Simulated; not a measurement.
## A vibration from a frozen displacement in CdTe

Theory: DFT PBE, scalar-relativistic, plane waves, PAW. Settings: plane waves to 420 eV, k-mesh 8×8×8 (Γ-centred), Gaussian smearing 0.05 eV. Spin–orbit coupling is left out, which matters for the heavy elements here. No spin polarisation. Energies are free energies at this smearing, counted from the undisturbed cell; pressure is positive in compression.

Zero of the scan (as given, not relaxed at this level; it stands at 4.2 GPa):

```xyz
2
Lattice="0.0000 3.2050 3.2050 3.2050 0.0000 3.2050 3.2050 3.2050 0.0000" Properties=species:S:1:pos:R:3 pbc="T T T"
Cd    0.0000    0.0000    0.0000
Te    4.8075    4.8075    4.8075
```

Every Te atom is moved by x along the Cartesian unit vector (0.577, 0.577, 0.577); the cell and all other atoms stay fixed. The cell's volume is 65.84 Å³; the moved atoms weigh 127.600 u together and the others 112.414 u.

```
  x (Å)  ΔE (meV/cell) total force on the moved atoms along the move (eV/Å) pressure (GPa)
-0.1000          22.97                                                0.4299          4.3912
-0.0750          13.34                                                0.3386          4.3272
-0.0500           6.12                                                0.2371          4.2793
-0.0250           1.58                                                0.1245          4.2491
 0.0000           0.00                                                0.0000          4.2387
 0.0250           1.69                                               -0.1372          4.2498
 0.0500           6.97                                               -0.2877          4.2847
 0.0750          16.19                                               -0.4529          4.3454
 0.0875          22.40                                               -0.5413          4.3862
 0.1000          29.74                                               -0.6336          4.4343
```

Question: What frequency belongs to this motion?

Answer: The force constant is k = −dF/dx = 5.234 eV/Å², from the parabola through x = -0.0250, 0 and 0.0250. In every cell the moved atoms swing against the rest, so the mass is μ = m₁m₂/(m₁ + m₂) = 59.763 u, and ν̃ = 521.5 cm⁻¹ × √(|k|/μ) = 154 cm⁻¹, at this cell's pressure of 4.2 GPa. To first order in x, and within 1 %, the force on every atom lies along the move and, within each of the two groups, in proportion to the atom's mass, so this is itself a mode at the zone centre of this cell, taken without macroscopic field (the transverse frequency in a polar insulator).

Question: How far does the harmonic law reach?

Answer: At x = -0.100 Å, kx²/2 = 26.17 meV against the computed 22.97 meV (-12.2 %): the well softens in this direction at large amplitude.

Cost: 10 of the runs behind this (PBE single point; inputs of 2 atoms) took 1.6 to 3.8 s of wall time each (median 2.9 s), on 1 to 2 threads of AMD EPYC 9R45 (Zen 5) or Arm Neoverse V2. Launch command of the longest: `dft run input.yaml --threads 1 --pin off --max-ram 2560MiB --backend cpu --events-out ev --progress --plain --runs-dir out`. The hosts were shared, so the times are rough. The program was a development build.
